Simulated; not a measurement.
A run of the program:

The input input.yaml:

```yaml
crystal:
  lattice:
    - [1.9506, 1.1261794351, 6.5786666667]
    - [-1.9506, 1.1261794351, 6.5786666667]
    - [0.0, -2.2523588702, 6.5786666667]
  atoms:
    - { symbol: Yb, position: [0.0, 0.0, 0.0], spin: 1.0 }
    - { symbol: S, position: [0.74277, 0.74277, 0.74277] }
    - { symbol: S, position: [0.25723, 0.25723, 0.25723] }
    - { symbol: Na, position: [0.5, 0.5, 0.5] }
hamiltonian:
  xc: pbe
  pseudopotentials: { kind: paw }
magnetization:
  spin_polarized: true
kpoints:
  mp_grid: { grid: [8, 8, 8] }
scf:
  occupations: { method: fermi_dirac, width: 0.05 }
output:
  forces: true
  stress: true
  eigenvalues: true
```

Potentials or basis: built-in PAW.

Command:

```sh
$ dft run input.yaml --threads 2 --pin off --max-ram 5120MiB --backend cpu --events-out ev --progress --plain --runs-dir out
```

Hardware: 2 threads of Arm Neoverse V1, with other jobs on the host.

Q: How long does it take, and how much memory?

A: It took 20 s on 2 threads of Arm Neoverse V1 (shared host), peak memory 0.56 GiB. Counts: scf iterations 17, plane waves 1737, k points 65, bands 28.
